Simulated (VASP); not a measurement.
Here is a VASP 6.6.1 calculation.

INCAR

```
ALGO = Fast ; EDIFF = 1E-7
ENCUT = 520 ; GGA = PE
ISIF = 2 ; ISMEAR = 1
LASPH = True ; LCHARG = True
LELF = True ; LREAL = False
LVHAR = True ; LWAVE = False
NBANDS = 24 ; NELM = 100
PREC = Accurate ; SIGMA = 0.02
```

The input KPOINTS:

```
k-points
0
Gamma
  5 5 3
```

The input POSCAR:

```
BaO
1.0
    3.8186330000      0.0000000000      0.0000000000
   -1.9093170000      3.3070340000      0.0000000000
    0.0000000000      0.0000000000      6.6541990000
Ba O
2 2
Direct
    0.3333333333      0.6666666667      0.2500000000
    0.6666666667      0.3333333333      0.7500000000
    0.0000000000      0.0000000000      0.5000000000
    0.0000000000      0.0000000000      0.0000000000
```

Potentials or basis: VASP PAW PBE potentials, release 64 (Ba_sv, O).

Launch:

```sh
$ cat potpaw_PBE.64/Ba_sv/POTCAR potpaw_PBE.64/O/POTCAR > POTCAR
$ mpirun -np 1 vasp_std > vasp.out
```

Q: Predict the pressure.

A: 1.4 GPa.

Q: What does it give for the band gap on the k mesh?

A: 2.50 eV, indirect (least direct gap 2.61 eV).

Stress tensor (GPa, compression positive):
```
1.42 0.00 0.00
0.00 1.42 0.00
0.00 0.00 1.25
```

Caveat: spin-orbit coupling is left out, which moves the levels of the heavy elements; an odd mesh through Γ misses points on the zone boundary, where band edges often lie.

Timing: the PBE single point behind this (4 atoms in its input) took 37 s of wall time on one MPI rank of Intel Xeon Platinum 8488C (Sapphire Rapids). The host was shared, so the time is rough.
